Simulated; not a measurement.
## AgCl: pressure against volume scale

All results are calculated. Periodic Kohn-Sham DFT of a crystal at fixed atoms, scaled to volume_scale times the given cell; pressure positive in compression, energy less spherical unpolarised free atoms, largest_vzz the field gradient of largest size among the nuclei.

The cell before it is scaled or strained (space group Pm-3m, No. 221):
```
CELL_PARAMETERS angstrom
3.43400 0.00000 0.00000
0.00000 3.43400 0.00000
0.00000 0.00000 3.43400
ATOMIC_POSITIONS crystal
Ag 0.00000 0.00000 0.00000
Cl 0.50000 0.50000 0.50000
```

Settings of every row: method frozen-core PAW; functional PBE; relativity scalar; k mesh 9x9x9; filling fermi-dirac; smearing width 0.01 eV; wave cutoff 420 eV; paw set soft_2.

Atom start moment: 0 on all atoms.

Limits: the cell comes from a prototype or a list of computed structures and needn't be the stable phase.

| row | volume scale | V (Å³/atom) | pressure (GPa) |
| --- | --- | --- | --- |
| 1 | 0.94 | 19.033 | 3.284 |
| 2 | 0.95 | 19.235 | 2.622 |
| 3 | 0.96 | 19.438 | 2 |
| 4 | 0.98 | 19.843 | 0.87 |
| 5 | 0.99 | 20.045 | 0.357 |
| 6 | 1 | 20.247 | -0.125 |
| 7 | 1.01 | 20.45 | -0.576 |
| 8 | 1.02 | 20.652 | -1 |
| 9 | 1.04 | 21.057 | -1.769 |
| 10 | 1.05 | 21.26 | ? |
| 11 | 1.06 | 21.462 | -2.446 |

Question: what pressure should row 10 give?

Worked fit of pressure. Take u = (V_r/V)^(2/3) − 1 with V_r = 20.146 Å³ an atom, which is twice the finite (Eulerian) strain; such expansions in the strain, on which the Birch-Murnaghan equation of state is built, carry the rest volume and the bulk modulus. The shown rows have u = 0.03861, 0.03133, 0.02414, 0.01015, 0.00336, -0.00333, -0.00994, -0.0164, -0.02905, -0.04131. Least squares give pressure = 0.1128 + 71.886 × u + 253.35 × u² + 305 × u³ GPa; a parabola predicts inner rows, each left out in turn, worse (root mean square 0.0039 against 0.0011 GPa). The rows lie off it by 0.000, -0.001, 0.000, 0.001, 0.000, -0.001, 0.001, -0.001, 0.000, 0.000. The pressure vanishes at u = -0.0016, or V = 20.19 Å³ an atom, and there the bulk modulus at fixed shape and fractions is B = −V dP/dV = (2/3)(1 + u) dP/du = 47.3 GPa. The withheld row has u = -0.03524, so the fit gives 0.1128 + 71.886 × (-0.03524) + 253.35 × (-0.03524)² + 305 × (-0.03524)³ = -2.119 GPa.

The calculation gave -2.118 GPa. The fit lies 0.001 GPa (0.017 % of the column's range) below it, one unit of the last digit.

Run times: 11 timed runs behind this (inputs of 2 atoms) took 2.5 to 10 s of wall time each (median 2.7 s), on one thread of Intel Xeon Platinum 8375C (Ice Lake). Launch command: `dft run input.yaml --threads 1 --pin off --max-ram 3072MiB --backend cpu --events-out ev --progress --plain --runs-dir out`. The hosts were shared, so the times are rough. The program was a development build.
